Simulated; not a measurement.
# Sr2TaN3: checks on the settings of a gradient run, part 2 of 2

More tests of how the quadrupolar parameters of Sr2TaN3 respond to changes of cell, atoms or settings. The cell is a computed entry of the Materials Project. Its positions were relaxed in an earlier run. Planned: a check of total_charge; a check of ecutwfc with kind.

DFT, PBE, plane-wave PAW, default files, scalar-relativistic, as far as a step names no other. Earlier steps stand in the parts before.

## (3) Settings changed: basis.ecutwfc = 29.4 Ry, scf.eigensolver.kind = davidson

Input file input.yaml:

```yaml
crystal:
  lattice:
    - [3.0112281722, -5.64496888, 0.0]
    - [3.0112281722, 5.64496888, 0.0]
    - [-0.5029303692, 0.0, 12.6089245466]
  atoms:
    - { symbol: Sr, position: [0.05530949, 0.45797509, 0.640544] }
    - { symbol: Sr, position: [0.84640114, 0.61469913, 0.92349448] }
    - { symbol: Sr, position: [0.61469913, 0.84640114, 0.42349448] }
    - { symbol: Sr, position: [0.15359886, 0.38530087, 0.07650552] }
    - { symbol: Sr, position: [0.94469051, 0.54202491, 0.359456] }
    - { symbol: Sr, position: [0.45797509, 0.05530949, 0.140544] }
    - { symbol: Sr, position: [0.54202491, 0.94469051, 0.859456] }
    - { symbol: Sr, position: [0.38530087, 0.15359886, 0.57650552] }
    - { symbol: Ta, position: [0.23246808, 0.23619994, 0.83626405] }
    - { symbol: Ta, position: [0.76380006, 0.76753192, 0.66373595] }
    - { symbol: Ta, position: [0.76753192, 0.76380006, 0.16373595] }
    - { symbol: Ta, position: [0.23619994, 0.23246808, 0.33626405] }
    - { symbol: "N", position: [0.50160955, 0.49839045, 0.25] }
    - { symbol: "N", position: [0.49839045, 0.50160955, 0.75] }
    - { symbol: "N", position: [0.91699645, 0.08300355, 0.25] }
    - { symbol: "N", position: [0.08300355, 0.91699645, 0.75] }
    - { symbol: "N", position: [0.99294431, 0.6674585, 0.12532263] }
    - { symbol: "N", position: [0.3325415, 0.00705569, 0.37467737] }
    - { symbol: "N", position: [0.00705569, 0.3325415, 0.87467737] }
    - { symbol: "N", position: [0.6674585, 0.99294431, 0.62532263] }
    - { symbol: "N", position: [0.19577775, 0.38253518, 0.45876589] }
    - { symbol: "N", position: [0.38253518, 0.19577775, 0.95876589] }
    - { symbol: "N", position: [0.80422225, 0.61746482, 0.54123411] }
    - { symbol: "N", position: [0.61746482, 0.80422225, 0.04123411] }
kpoints:
  mp_grid: { grid: [4, 4, 2] }
scf:
  occupations: { method: fermi_dirac, width: 0.02 }
  eigensolver: { kind: davidson }
hamiltonian:
  xc: pbe
  pseudopotentials: { kind: paw }
output:
  forces: true
  stress: true
  populations: true
  efg:
    quadrupole_moments_barn: { Sr: 0.305, Ta: 3.17, "N": 0.02044 }
    contact_densities: true
basis:
  ecutwfc: "29.4 Ry"
```

On the command line:

```sh
$ dft run input.yaml --threads 4 --pin off --max-ram 8192MiB --backend cpu --events-out ev --progress --plain --runs-dir out
```

The program printed:

```text
Warning: basis.ecutwfc = 400.00737781602356 eV is below the records' recommended 420 eV, and the density's cutoff is lower with it unless basis.ecutrho_ratio is high enough to keep the records' density cutoff: compare with a run at a higher cutoff
Warning: RAYON_NUM_THREADS=4 ignored (pool sized by the plan → 4); use --threads N
Sr, Ta: output.efg is read without spin–orbit coupling, which moves field gradients at and beside such atoms by some per cent and up to a factor of two; PAW files take it under magnetization.noncollinear and magnetization.spin_orbit
Engine: dft, x86_64-unknown-linux-gnu
Pseudopotentials: kind: paw
Pseudopotential: Sr, paw, valence charge 10, recommended cutoff 420 eV (normal), Sr.paw
Pseudopotential: Ta, paw, valence charge 13, recommended cutoff 420 eV (normal), Ta.paw
Pseudopotential: N, paw, valence charge 5, recommended cutoff 420 eV (normal), N.paw
Functional definition: PBE
  parameter kappa = 0.804
  parameter beta = 0.06672455060314922
  exchange = pbe_x(kappa = kappa, mu = beta*pi^2/3)
  correlation = pbe_c(beta = beta)
Crystal: 24 atoms, lattice volume = 428.660 Å³
Basis set: ecut = 400.00737781602356 eV, 7803 PW (Γ), exchange–correlation on 90×90×180 points (8 copies of the dense FFT grid, shifted against one another)
Bands: 120, of which v1, the nominal top of the filled ones, is band 96 counted from 1 (95 counted from 0)
Symmetry: 4 space group operations
Space group: C2/c (ITA 15), of the structure as read, at distance tolerance 7.5e-5 Å
k-points: 14 of 32
Non-local potential: Sr, projectors of the file, l = 0: 3, l = 1: 2, l = 2: 2
Non-local potential: Ta, projectors of the file, l = 0: 3, l = 1: 2, l = 2: 2, l = 3: 1
Non-local potential: N, projectors of the file, l = 0: 2, l = 1: 2, l = 2: 1
PAW form: soft (Blöchl's): semilocal exchange-correlation on the pseudo side does not see the compensation charge
PAW one-centre angular grid: Sr, 110 points (default); XC on 64 Gauss nodes
PAW one-centre angular grid: Ta, 590 points (default); XC on 64 Gauss nodes
PAW one-centre angular grid: N, 110 points (default); XC on 64 Gauss nodes
Initial density: superposition of atomic densities (neutral atoms: chi_scale 0, normalization atom), corrected by the library's trained network
Initial wavefunctions: pseudopotential atomic-orbital guess
Functional: x = pbe(κ = 0.804, μ = 0.2195149727645171), c = pbe(β = 0.06672455060314922)
SCF iter   1: F=—  HF=-72717.974035 eV  |F-HF|=—  |Δ(HF+E_count)|=         —  Δρ=3.87e-3  dr2=8.95e-2  ethr=1.77e-3  ⟨swp⟩=15.1  Hψ=8706  notcnv=0
preconditioner: auto → Resta (q_TF=auto, 2.386 Å⁻¹)  ε∞=4.0  [insulator: Δε(μ)=2.551 eV  Ē_g=12.494 eV  σ=0.020 eV  W_gap=1.00  n_scr=102 (ndim 8)  ℏωp=21.5 eV  f_vac=0.003  D(μ)=0.00/eV (n_scr^D=0)  ε∞_Penn≈4.0]
SCF iter   2: F=—  HF=-72717.971235 eV  |F-HF|=—  |Δ(HF+E_count)|=   2.80e-3  Δρ=1.73e-3  dr2=1.62e-2  ethr=4.66e-5  ⟨swp⟩=7.4  Hψ=4518  notcnv=0  defer=12
iter 3 solved again at ethr=4.78e-7 eV; its pass at ethr=8.46e-6 eV (dr2=9.17e-4 eV) is discarded
SCF iter   3: F=—  HF=-72717.970810 eV  |F-HF|=—  |Δ(HF+E_count)|=   4.26e-4  Δρ=4.09e-4  dr2=9.18e-4  ethr=4.78e-7  ⟨swp⟩=3.4  Hψ=7575  notcnv=0  defer=2
SCF iter   4: F=—  HF=-72717.970875 eV  |F-HF|=—  |Δ(HF+E_count)|=   6.49e-5  Δρ=1.05e-4  dr2=5.94e-5  ethr=4.78e-7  ⟨swp⟩=3.0  Hψ=3525  notcnv=0
SCF iter   5: F=—  HF=-72717.970859 eV  |F-HF|=—  |Δ(HF+E_count)|=   1.55e-5  Δρ=3.82e-5  dr2=6.74e-6  ethr=3.09e-8  ⟨swp⟩=3.3  Hψ=3644  notcnv=0
SCF iter   6: F=—  HF=-72717.970862 eV  |F-HF|=—  |Δ(HF+E_count)|=   2.89e-6  Δρ=9.93e-6  dr2=4.35e-7  ethr=3.51e-9  ⟨swp⟩=3.0  Hψ=3660  notcnv=0
SCF iter   7: F=-72717.970862 eV  HF=-72717.970862 eV  |F-HF|=1.78e-8  |Δ(HF+E_count)|=   2.29e-7  Δρ=2.34e-6  dr2=2.37e-8  ethr=2.27e-10  ⟨swp⟩=3.0  Hψ=3929  notcnv=0
SCF 1 converged in 7 iterations: F = -72717.970862 eV  dr2 = 2.37e-8
  Residual-converged pass: ⟨swp⟩=3.4  Hψ=4100  notcnv=0  max |occ|·‖R‖ = 6.7e-6 eV (tolerance 6.7e-6 eV)  dr2=2.46e-8  dr2_onsite=9.91e-10  max |Δocc| = 0.0e0
SCF converged after 7 iterations
Free energy (F): -72717.970862 eV
Harris-Foulkes:  -72717.970862 eV  (|F-HF|=1.78e-8)
Internal energy: -72717.970862 eV  (E = F + TS)
E sigma→0 (E₀):  -72717.970862 eV
Fermi energy:    10.123402 eV
--- Per-component energies (eV) ---
  E_band       = -1333.691559
  E_kinetic    = 4984.363808
  E_local      = -11556.113577  (includes V_loc(G=0)·N_el)
  E_nonlocal   = 2228.310475
  E_hartree    = 3525.563592
  E_xc         = -2987.088383
  E_vxc        = -3035.458051  (∫ρ·V_xc dr)
  E_paw        = -56670.204778  (= ΣΔE_a)
  E_vpaw       = -1005.923841  (= ΣTr[D̂ρ^β])
  E_aug_tail   = 0.001924  (compensation charges beyond the density's cutoff)
  E_ewald      = -12242.803922
  E_smearing   = -0.000000  (= −TS)
  E_closure    = -0.000000  (closes the sum)
  Σ components = -72717.970862   (vs F -72717.970862, Δ=0.00e0)
--- Forces (eV/Å), atoms counted from 1 ---
  atom   1  Sr    -0.04960118    -0.00787341    -0.02900391
  atom   2  Sr    -0.01698711    -0.01143113    -0.00159438
  atom   3  Sr    -0.01698711     0.01143113    -0.00159438
  atom   4  Sr     0.01698711     0.01143113     0.00159438
  atom   5  Sr     0.04960118     0.00787341     0.02900391
  atom   6  Sr    -0.04960118     0.00787341    -0.02900391
  atom   7  Sr     0.04960118    -0.00787341     0.02900391
  atom   8  Sr     0.01698711    -0.01143113     0.00159438
  atom   9  Ta    -0.02341959     0.02577104    -0.10905172
  atom  10  Ta     0.02341959     0.02577104     0.10905172
  atom  11  Ta     0.02341959    -0.02577104     0.10905172
  atom  12  Ta    -0.02341959    -0.02577104    -0.10905172
  atom  13  N     -0.00000000     0.02816081     0.00000000
  atom  14  N      0.00000000    -0.02816081     0.00000000
  atom  15  N      0.00000000     0.14356610     0.00000000
  atom  16  N     -0.00000000    -0.14356610     0.00000000
  atom  17  N      0.05207581    -0.19598290    -0.09109985
  atom  18  N     -0.05207581    -0.19598290     0.09109985
  atom  19  N     -0.05207581     0.19598290     0.09109985
  atom  20  N      0.05207581     0.19598290    -0.09109985
  atom  21  N      0.03675993     0.13177107     0.18290157
  atom  22  N      0.03675993    -0.13177107     0.18290157
  atom  23  N     -0.03675993    -0.13177107    -0.18290157
  atom  24  N     -0.03675993     0.13177107    -0.18290157
  max |Σ_I F_I| component: 2.78e-17 eV/Å
--- Stress (GPa, compression-positive) ---
        1.225830       0.000000       0.040030
        0.000000       1.463928       0.000000
        0.040030       0.000000       1.307044
  P = ⅓ Tr σ = 1.3323 GPa (13.323 kbar)
--- PAW observables at the nuclei: V_zz in 10²¹ V/m², potentials from the cell's mean, atoms counted from 1 ---
  atom   1  Sr V_zz =    -3.035478   η = 0.4546   by run symmetry: allowed   C_q = -22.3862 MHz
            electrostatic potential = -5511.274373 V   contact ρ = 401067.130650 e/Å³
  atom   2  Sr V_zz =    -4.330214   η = 0.9469   by run symmetry: allowed   C_q = -31.9348 MHz
            electrostatic potential = -5511.777690 V   contact ρ = 401065.616274 e/Å³
  atom   3  Sr V_zz =    -4.330214   η = 0.9469   by run symmetry: allowed   C_q = -31.9348 MHz
            electrostatic potential = -5511.777690 V   contact ρ = 401065.616274 e/Å³
  atom   4  Sr V_zz =    -4.330214   η = 0.9469   by run symmetry: allowed   C_q = -31.9348 MHz
            electrostatic potential = -5511.777690 V   contact ρ = 401065.616274 e/Å³
  atom   5  Sr V_zz =    -3.035478   η = 0.4546   by run symmetry: allowed   C_q = -22.3862 MHz
            electrostatic potential = -5511.274373 V   contact ρ = 401067.130650 e/Å³
  atom   6  Sr V_zz =    -3.035478   η = 0.4546   by run symmetry: allowed   C_q = -22.3862 MHz
            electrostatic potential = -5511.274373 V   contact ρ = 401067.130650 e/Å³
  atom   7  Sr V_zz =    -3.035478   η = 0.4546   by run symmetry: allowed   C_q = -22.3862 MHz
            electrostatic potential = -5511.274373 V   contact ρ = 401067.130650 e/Å³
  atom   8  Sr V_zz =    -4.330214   η = 0.9469   by run symmetry: allowed   C_q = -31.9348 MHz
            electrostatic potential = -5511.777690 V   contact ρ = 401065.616274 e/Å³
  atom   9  Ta V_zz =   -13.288591   η = 0.7853   by run symmetry: allowed   C_q = -1018.5739 MHz
            electrostatic potential = -14488.768859 V   contact ρ = 8154589.184496 e/Å³
  atom  10  Ta V_zz =   -13.288591   η = 0.7853   by run symmetry: allowed   C_q = -1018.5739 MHz
            electrostatic potential = -14488.768859 V   contact ρ = 8154589.184496 e/Å³
  atom  11  Ta V_zz =   -13.288591   η = 0.7853   by run symmetry: allowed   C_q = -1018.5739 MHz
            electrostatic potential = -14488.768859 V   contact ρ = 8154589.184496 e/Å³
  atom  12  Ta V_zz =   -13.288591   η = 0.7853   by run symmetry: allowed   C_q = -1018.5739 MHz
            electrostatic potential = -14488.768859 V   contact ρ = 8154589.184496 e/Å³
  atom  13  N  V_zz =    -2.154657   η = 0.6106   by run symmetry: allowed   C_q = -1.0649 MHz
            electrostatic potential = -517.657772 V   contact ρ = 1415.240407 e/Å³
  atom  14  N  V_zz =    -2.154657   η = 0.6106   by run symmetry: allowed   C_q = -1.0649 MHz
            electrostatic potential = -517.657772 V   contact ρ = 1415.240407 e/Å³
  atom  15  N  V_zz =    -2.624245   η = 0.3588   by run symmetry: allowed   C_q = -1.2970 MHz
            electrostatic potential = -517.637188 V   contact ρ = 1415.557355 e/Å³
  atom  16  N  V_zz =    -2.624245   η = 0.3588   by run symmetry: allowed   C_q = -1.2970 MHz
            electrostatic potential = -517.637188 V   contact ρ = 1415.557355 e/Å³
  atom  17  N  V_zz =    -2.946580   η = 0.6565   by run symmetry: allowed   C_q = -1.4563 MHz
            electrostatic potential = -518.479486 V   contact ρ = 1416.220157 e/Å³
  atom  18  N  V_zz =    -2.946580   η = 0.6565   by run symmetry: allowed   C_q = -1.4563 MHz
            electrostatic potential = -518.479486 V   contact ρ = 1416.220157 e/Å³
  atom  19  N  V_zz =    -2.946580   η = 0.6565   by run symmetry: allowed   C_q = -1.4563 MHz
            electrostatic potential = -518.479486 V   contact ρ = 1416.220157 e/Å³
  atom  20  N  V_zz =    -2.946580   η = 0.6565   by run symmetry: allowed   C_q = -1.4563 MHz
            electrostatic potential = -518.479486 V   contact ρ = 1416.220157 e/Å³
  atom  21  N  V_zz =    -2.756060   η = 0.7345   by run symmetry: allowed   C_q = -1.3621 MHz
            electrostatic potential = -518.429078 V   contact ρ = 1416.319825 e/Å³
  atom  22  N  V_zz =    -2.756060   η = 0.7345   by run symmetry: allowed   C_q = -1.3621 MHz
            electrostatic potential = -518.429078 V   contact ρ = 1416.319825 e/Å³
  atom  23  N  V_zz =    -2.756060   η = 0.7345   by run symmetry: allowed   C_q = -1.3621 MHz
            electrostatic potential = -518.429078 V   contact ρ = 1416.319825 e/Å³
  atom  24  N  V_zz =    -2.756060   η = 0.7345   by run symmetry: allowed   C_q = -1.3621 MHz
            electrostatic potential = -518.429078 V   contact ρ = 1416.319825 e/Å³
--- Band table (eV; the first three rows and the last of 14) ---
  k-point 0: bands = ["-57.5597", "-57.5597", "-57.5572", "-57.5572", "-24.9436", "-24.9364", "-24.9274", "-24.9190", "-24.5349", "-24.5226", "-24.5058", "-24.4911", "-24.4046", "-24.4038", "-24.3347", "-24.3329", "-24.3316", "-24.3290", "-24.2813", "-24.2655", "-24.2622", "-24.2529", "-24.2472", "-24.2459", "-7.2694", "-7.2581", "-7.2366", "-7.2268", "-7.1739", "-7.1628", "-7.1203", "-7.0769", "-7.0682", "-7.0124", "-6.9785", "-6.8779", "-6.8698", "-6.8344", "-6.7445", "-6.6986", "-6.6758", "-6.6483", "-6.6449", "-6.6100", "-6.5942", "-6.5686", "-6.5228", "-6.4981", "-4.2609", "-3.9914", "-3.5690", "-3.5622", "-2.7872", "-2.6632", "-2.5984", "-2.5162", "-2.4316", "-2.4040", "-2.3165", "-2.2427", "5.1370", "5.1473", "5.3297", "5.4014", "5.6290", "5.6506", "5.8644", "5.9215", "6.0346", "6.0402", "6.3940", "6.5300", "6.5738", "6.8489", "6.9433", "6.9668", "7.0113", "7.1106", "7.2766", "7.3504", "7.3526", "7.6841", "7.6866", "7.7518", "7.8957", "7.9038", "8.0085", "8.0099", "8.1322", "8.2416", "8.2421", "8.4599", "8.5599", "8.6828", "8.6983", "8.7867", "11.3847", "11.5160", "11.6120", "12.1489", "12.1505", "12.2007", "12.3922", "12.4569", "12.7959", "13.0288", "13.0389", "13.1685", "13.1923", "13.3227", "13.5537", "13.6252", "13.7406", "13.7443", "13.9537", "14.1267", "14.3171", "14.3734", "14.3806", "14.4153"]
  k-point 1: bands = ["-57.5597", "-57.5597", "-57.5572", "-57.5572", "-24.9409", "-24.9409", "-24.9223", "-24.9223", "-24.5289", "-24.5289", "-24.4986", "-24.4986", "-24.4043", "-24.4043", "-24.3344", "-24.3344", "-24.3293", "-24.3293", "-24.2728", "-24.2728", "-24.2584", "-24.2584", "-24.2461", "-24.2461", "-7.2600", "-7.2600", "-7.2457", "-7.2457", "-7.1559", "-7.1559", "-7.1163", "-7.1163", "-7.0396", "-7.0396", "-6.8960", "-6.8960", "-6.8622", "-6.8622", "-6.7015", "-6.7015", "-6.6900", "-6.6900", "-6.6258", "-6.6258", "-6.5832", "-6.5832", "-6.5124", "-6.5124", "-4.1267", "-4.1267", "-3.5658", "-3.5658", "-2.7350", "-2.7350", "-2.5471", "-2.5471", "-2.4221", "-2.4221", "-2.2721", "-2.2721", "5.1403", "5.1403", "5.3841", "5.3841", "5.6148", "5.6148", "5.8892", "5.8892", "6.0399", "6.0399", "6.4487", "6.4487", "6.7659", "6.7659", "6.9014", "6.9014", "7.1064", "7.1064", "7.3520", "7.3520", "7.4631", "7.4631", "7.6338", "7.6338", "7.8541", "7.8541", "8.0206", "8.0206", "8.2494", "8.2494", "8.4314", "8.4314", "8.6285", "8.6285", "8.6990", "8.6990", "11.4828", "11.4828", "11.9209", "11.9209", "12.2153", "12.2153", "12.2613", "12.2613", "12.7304", "12.7304", "13.2457", "13.2457", "13.3493", "13.3493", "13.6075", "13.6075", "13.8414", "13.8414", "14.0712", "14.0712", "14.2044", "14.2044", "14.3955", "14.3955"]
  k-point 2: bands = ["-57.5596", "-57.5596", "-57.5573", "-57.5573", "-24.9426", "-24.9375", "-24.9263", "-24.9204", "-24.5410", "-24.5261", "-24.5103", "-24.5005", "-24.3934", "-24.3866", "-24.3562", "-24.3406", "-24.3189", "-24.3169", "-24.2755", "-24.2707", "-24.2597", "-24.2540", "-24.2479", "-24.2463", "-7.2968", "-7.2926", "-7.2605", "-7.2452", "-7.1815", "-7.1723", "-7.1518", "-7.1103", "-7.0723", "-7.0584", "-6.9113", "-6.8670", "-6.8419", "-6.8203", "-6.7295", "-6.6873", "-6.6735", "-6.6673", "-6.6369", "-6.6235", "-6.5749", "-6.5596", "-6.5221", "-6.5047", "-4.0990", "-3.9120", "-3.6465", "-3.6219", "-2.7132", "-2.6612", "-2.5761", "-2.5120", "-2.4026", "-2.3703", "-2.2941", "-2.2378", "5.2185", "5.2341", "5.3629", "5.4232", "5.5417", "5.6166", "5.7214", "5.8003", "5.9161", "5.9402", "6.2787", "6.5123", "6.5891", "6.7647", "6.8695", "6.9108", "7.1119", "7.1437", "7.2268", "7.2938", "7.3506", "7.5331", "7.6089", "7.6551", "7.7836", "7.8201", "7.8837", "8.0393", "8.0478", "8.1595", "8.2583", "8.3422", "8.4729", "8.5506", "8.6622", "8.7043", "11.6479", "11.7817", "11.8604", "12.0139", "12.1416", "12.4280", "12.5168", "12.6625", "12.8835", "13.0166", "13.2039", "13.3017", "13.3909", "13.4534", "13.7104", "13.7684", "13.8071", "13.8847", "14.0677", "14.1918", "14.2513", "14.3594", "14.3972", "14.4610"]
  k-point 13: bands = ["-57.5597", "-57.5597", "-57.5572", "-57.5572", "-24.9442", "-24.9442", "-24.9208", "-24.9208", "-24.5234", "-24.5234", "-24.5089", "-24.5089", "-24.4042", "-24.4042", "-24.3341", "-24.3341", "-24.3291", "-24.3291", "-24.2729", "-24.2729", "-24.2532", "-24.2532", "-24.2450", "-24.2450", "-7.2896", "-7.2896", "-7.2130", "-7.2130", "-7.1916", "-7.1916", "-7.1556", "-7.1556", "-7.0401", "-7.0401", "-6.9174", "-6.9174", "-6.8291", "-6.8291", "-6.7301", "-6.7301", "-6.6386", "-6.6386", "-6.6152", "-6.6152", "-6.5663", "-6.5663", "-6.5364", "-6.5364", "-3.9863", "-3.9863", "-3.5758", "-3.5758", "-2.7248", "-2.7248", "-2.5791", "-2.5791", "-2.4165", "-2.4165", "-2.3242", "-2.3242", "5.1676", "5.1676", "5.4512", "5.4512", "5.5700", "5.5700", "5.6116", "5.6116", "5.9180", "5.9180", "6.4983", "6.4983", "6.7275", "6.7275", "6.9480", "6.9480", "7.1436", "7.1436", "7.3677", "7.3677", "7.4852", "7.4852", "7.6291", "7.6291", "7.8881", "7.8881", "8.0204", "8.0204", "8.2660", "8.2660", "8.4811", "8.4811", "8.6797", "8.6797", "8.7483", "8.7483", "11.5963", "11.5963", "11.7598", "11.7598", "11.9376", "11.9376", "12.5461", "12.5461", "12.6634", "12.6634", "12.9142", "12.9142", "13.2378", "13.2378", "13.4527", "13.4527", "13.6653", "13.6653", "14.1252", "14.1252", "14.2215", "14.2215", "14.3331", "14.3331"]
--- Löwdin populations: 24 sites ---
  site symbol       q [e]
     0     Sr      8.3719
     1     Sr      8.3559
     2     Sr      8.3559
     3     Sr      8.3559
     4     Sr      8.3719
     5     Sr      8.3719
     6     Sr      8.3719
     7     Sr      8.3559
     8     Ta     12.0794
     9     Ta     12.0794
    10     Ta     12.0794
    11     Ta     12.0794
    12      N      6.0274
    13      N      6.0274
    14      N      6.0477
    15      N      6.0477
    16      N      6.2540
    17      N      6.2540
    18      N      6.2540
    19      N      6.2540
    20      N      6.2119
    21      N      6.2119
    22      N      6.2119
    23      N      6.2119
  spilling = 0.014362 (of n_electrons = 192.000000)
```

Wall time 18 s (4 threads of an x86-64 CPU, shared host); peak memory 1.6 GiB.

At the end: gap on the mesh 2.52 eV, largest force 0.228 eV/Å, pressure 1.3 GPa.

Beside the values of step 1 (V_zz in 10²¹ V/m²):

```
site          atoms  V_zz, PBE  V_zz, new settings  η, PBE  η, new settings
 Sr1     1, 5, 6, …      -3.04               -3.04    0.45             0.45
 Sr2     2, 3, 4, …      -4.33               -4.33    0.95             0.95
  Ta   9, 10, 11, …     -13.29              -13.29    0.79             0.79
 N13         13, 14      -2.16               -2.15    0.61             0.61
 N15         15, 16      -2.63               -2.62    0.36             0.36
 N17  17, 18, 19, …      -2.96               -2.95    0.66             0.66
 N21  21, 22, 23, …      -2.77               -2.76    0.73             0.73
```

The sizes of the gradients above 0.15 moved by 0.2 % in the median, 0.4 % at the site that moves most (small gradients counted from 0.15; N21, -2.766 to -2.756). The free energy moved by +3.1 meV/atom.

## (4) Summary of results

The summary covers parts 1 to 2.

| quantity | value |
| --- | --- |
| state (step 1) | gap on the mesh 2.52 eV, largest force 0.229 eV/Å, pressure 1.3 GPa |
| V_zz by site, step 1 (10²¹ V/m²) | Sr1 -3.04, Sr2 -4.33, Ta -13.29, N13 -2.16, N15 -2.63, N17 -2.96, N21 -2.77 |
| largest C_Q in size, step 1 | 1019 MHz, ¹⁸¹Ta at Ta |
| step 2 (total_charge = -1) against step 1 | 4 % in the median, 13 % at the site that moves most (small gradients counted from 0.15; Ta, -13.29 to -11.50) |
| step 3 (basis.ecutwfc = 29.4 Ry, scf.eigensolver.kind = davidson) against step 1 | 0.2 % in the median, 0.4 % at the site that moves most (small gradients counted from 0.15; N21, -2.766 to -2.756) |

What this shows: The largest gradient sits at Ta (4 N at 1.90–1.99 Å). In separate tests V_zz from these PAW files lay typically within 2 to 3 % of all-electron values, with misses above 10 % on Ta. The gap, too, lacks spin–orbit coupling.

These are semilocal Kohn-Sham gaps, which aren't the measured quantity. Such gaps usually fall short of the measured ones.
